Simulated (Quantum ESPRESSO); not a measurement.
Here is a Quantum ESPRESSO 7.5 calculation.

pw.in

```
&CONTROL
  calculation = 'scf'
  prefix = 'pwscf'
  outdir = './tmp'
  pseudo_dir = './pseudo'
  tprnfor = .true.
  tstress = .true.
  disk_io = 'nowf'
/
&SYSTEM
  ibrav = 0
  nat = 4
  ntyp = 2
  ecutwfc = 55
  ecutrho = 440
  nbnd = 45
  occupations = 'smearing'
  smearing = 'fd'
  degauss = 0.00367493
/
&ELECTRONS
  conv_thr = 8d-10
  electron_maxstep = 120
  mixing_beta = 0.5
/
ATOMIC_SPECIES
Zn    65.3800 Zn_pbe_v1.uspp.F.UPF
Pt   195.0840 pt_pbe_v1.4.uspp.F.UPF
CELL_PARAMETERS angstrom
   3.8930000000    0.0000000000    0.0000000000
   0.0000000000    3.8930000000    0.0000000000
   0.0000000000    0.0000000000    3.8930000000
ATOMIC_POSITIONS crystal
Zn     0.0048742600    0.9929702500    0.9827379700
Pt     0.0048742600    0.4929702500    0.4827379700
Pt     0.5048742600    0.9929702500    0.4827379700
Pt     0.4853772200    0.5210892600    0.0517861000
K_POINTS automatic
7 7 7 0 0 0
```

Potentials or basis: SSSP 1.3 efficiency PBE.

The run is started by

```sh
$ OMP_NUM_THREADS=1 pw.x -in pw.in > pw.out
```

What does it give for the largest force?

4.773 eV/Å.

Estimate the pressure.

13.3 GPa.

What does it give for the band gap on the k mesh?

None (metal or under the smearing width).

Forces on the atoms (eV/Å):
```
Zn  -0.266  0.370 -0.329
Pt  -0.870 -0.172  2.328
Pt   0.123  1.269  2.428
Pt   1.012 -1.467 -4.428
```

Caveat: forces of over 1 eV/Å show positions far from the minimum, so gaps and moduli don't describe the material at rest. The run has no spin-orbit coupling, so splittings on Pt are missing.

Run time: the PBE single point behind this (4 atoms in its input) needed 3.1 min of wall time on one thread of Intel Xeon 6975P-C (Granite Rapids). The host was shared, so the time is rough.
